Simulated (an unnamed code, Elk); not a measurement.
# MgSe: Kohn–Sham core eigenvalues

```
CELL_PARAMETERS angstrom
4.22147 0.00000 0.00000
-2.11073 3.65590 0.00000
0.00000 0.00000 6.81672
ATOMIC_POSITIONS crystal
Mg 0.66667 0.33333 0.49831
Mg 0.33333 0.66667 0.99831
Se 0.66667 0.33333 0.87669
Se 0.33333 0.66667 0.37669
```

Atom numbers follow the list: Mg1, Mg2, Se3, Se4.

Structure from Materials Project entry mp-1018040 (possibly hypothetical), not relaxed further.

The calculation used DFT, PBE, all-electron APW+lo, Dirac cores, scalar-relativistic bands (Elk 11.2.3 with local patches).

The runs use a Γ-centred 8×8×4 k mesh, Fermi–Dirac smearing of 0.0272 eV, R·Kmax = 8 on the mean sphere radius, lmax = 10, no spin polarisation; local orbitals for empty d or f shells were added to the species files; the unnamed code's LAPW agrees with Elk's plain run of this crystal within 0.15 eV in the gap (where the two part, Elk's levels and gaps are left out).

Levels are Kohn–Sham eigenvalues in eV below the valence-band top. Cores are solved by the Dirac equation on point nuclei, without Breit or QED terms; the bands are scalar-relativistic. These are initial-state values: measured binding energies are usually larger (except deep s levels of the heaviest atoms), while splittings and shifts carry over better.

Mg1 (sphere radius 2.14 bohr, 10.42 e inside): 1s 1254.13
Se3 (sphere radius 2.33 bohr, 32.42 e inside): 1s 12493.5, 2s 1598.94, 2p1/2 1433.60, 2p3/2 1391.84, 3s 205.90, 3p1/2 149.36, 3p3/2 143.49

Shifts from these values (positive: deeper below the valence-band top) under changes of the run:

```csv
change,Mg1 1s (eV),Se3 1s (eV),Se3 3p3/2 (eV)
volume scaled by 0.96,-0.13,-0.02,0.00
volume scaled by 0.99,-0.03,0.00,0.00
volume scaled by 1.02,+0.06,+0.01,0.00
volume scaled by 1.06,+0.19,+0.03,0.00
volume scaled by 0.94,-0.19,-0.02,0.00
volume scaled by 0.98,-0.06,-0.01,0.00
volume scaled by 1.01,+0.03,0.00,0.00
volume scaled by 1.04,+0.12,+0.02,0.00
```

Wall time of the runs with 4 atoms in the input: unnamed code, 73 s. They ran on one thread of various Arm Neoverse and Intel Xeon processors. The hosts were shared, so the times are rough. The unnamed code was a development build.
